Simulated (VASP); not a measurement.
HRh:

```
Rh H
1.0
     0.00000    2.01248    2.01248
     2.01248    0.00000    2.01248
     2.01248    2.01248    0.00000
Rh H
1 1
Cartesian
  0.0000 0.0000 0.0000
  2.0125 2.0125 2.0125
```

The cell comes from a database or a generator and needn't be the stable form of this composition.

| Quantity | Value |
| --- | --- |
| Program | VASP 6.6.1 |
| Task | single point |
| Functional | PBE |
| Potentials or basis | VASP PAW PBE potentials, release 64 (Rh_pv, H) |
| Cutoff | 520 eV |
| k mesh | 11 × 11 × 11 |
| Occupations | fermi-dirac, width 0.05 eV |
| Spin | no spin polarisation |

On this cell: pressure 2.4 GPa; largest force zero by symmetry; band gap on the k mesh none (metal or under the smearing width).

The same run follows on a disturbed copy (atoms moved at random, drawn with an rms of 0.05 Å):

```
Rh H
1.0
     0.00000    2.01248    2.01248
     2.01248    0.00000    2.01248
     2.01248    2.01248    0.00000
Rh H
1 1
Direct
  0.00678 0.97887 0.98294
  0.48895 0.51644 0.50036
```

Q: What changes?

A: The energy (extrapolated to zero smearing) moves by +1.0 meV/atom; pressure 2.9 GPa; largest force 0.045 eV/Å; band gap on the k mesh none (metal or under the smearing width).

Forces on the atoms (eV/Å):
```
Rh   0.044  0.000  0.010
H   -0.044  0.000 -0.010
```

Stress tensor (GPa, compression positive):
```
 3.41  0.00 -0.05
 0.00  2.65  0.00
-0.05  0.00  2.74
```

Of two timed runs behind this (PBE single point; inputs of 2 atoms), the shorter took 8 s of wall time and the longer 1.7 min, on one MPI rank of AMD EPYC 9R45 (Zen 5). Launch command: `mpirun -np 1 vasp_std > vasp.out`. The hosts were shared, so the times are rough.
